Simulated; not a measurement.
## What DFT gives for BiSbO4

```
Bi Sb O
1.0
     0.00000    4.86918    0.00000
     5.44149    0.00000    0.00000
    -1.58360    2.43459   -5.79072
Bi Sb O
2 2 8
Direct
  0.76250 0.75000 0.50000
  0.23750 0.25000 0.50000
  0.00000 0.00000 0.00000
  0.50000 0.50000 0.00000
  0.99600 0.96600 0.69000
  0.18600 0.53400 0.31000
  0.00400 0.03400 0.31000
  0.81400 0.46600 0.69000
  0.35400 0.17800 0.87600
  0.73000 0.32200 0.12400
  0.64600 0.82200 0.12400
  0.27000 0.67800 0.87600
```

Method: r2SCAN, no spin polarisation; PAW, plane waves to 500 eV, 5×5×5 Γ-centred mesh, fermi-dirac occupations (width 0.1 eV), atoms fixed.

Question: Is it stable against the elements?

Answer: -1.51 eV an atom against the elements' usual phases (free molecules for gases, crystals otherwise, with no correction for O₂ or N₂), so it is bound against them; other compounds may still compete. Relaxing would lower it.

Question: Is there a gap, and of what kind?

Answer: The gap is 3.56 eV, indirect (the least direct gap found is 3.62 eV).

Question: Which atom feels the largest force, and which way?

Answer: The largest is on Bi1 (and as large on other atoms): 0.65 eV/Å, components (0.00, -0.65, 0.00). It makes 139° with the line to a nearest neighbour, O5 at 2.13 Å, pointing away from it.

Question: Is the cell too large or too small?

Answer: The pressure is 4.8 GPa (compression positive), so with the atoms held at these fractions the cell would first expand. The principal stresses 3.4, 5.4, 5.6 GPa differ, so its shape would change too.

Question: Which orbitals make up the band edges?

Answer: Within 0.7 eV of the edges, the states project mainly on O p (86 %) below the gap and on Sb s (32 %), O p (29 %) and Bi p (20 %) above it.

Question: Describe some of the short contacts.

Answer: Sb–O at 1.97 Å: least valence density 0.82 e/Å³ and ELF 0.31 there. Bi–O at 2.13 Å: least valence density 0.67 e/Å³ and ELF 0.26 there. These are pseudo-fields; inside the PAW spheres they differ from the all-electron ones.

Question: Give the Bader charges.

Answer: Bader charges in e: Bi +2.02, Sb +3.12, O -1.30 to -1.27. In the mean Sb gives up most and O takes most.

Origin: a database entry at a rescaled volume. Caveats: no spin-orbit coupling, which can shift this gap by tenths of an eV.

The run behind this (12 atoms in its input) needed 1.9 min on one thread (processor not recorded). The program was a development build.
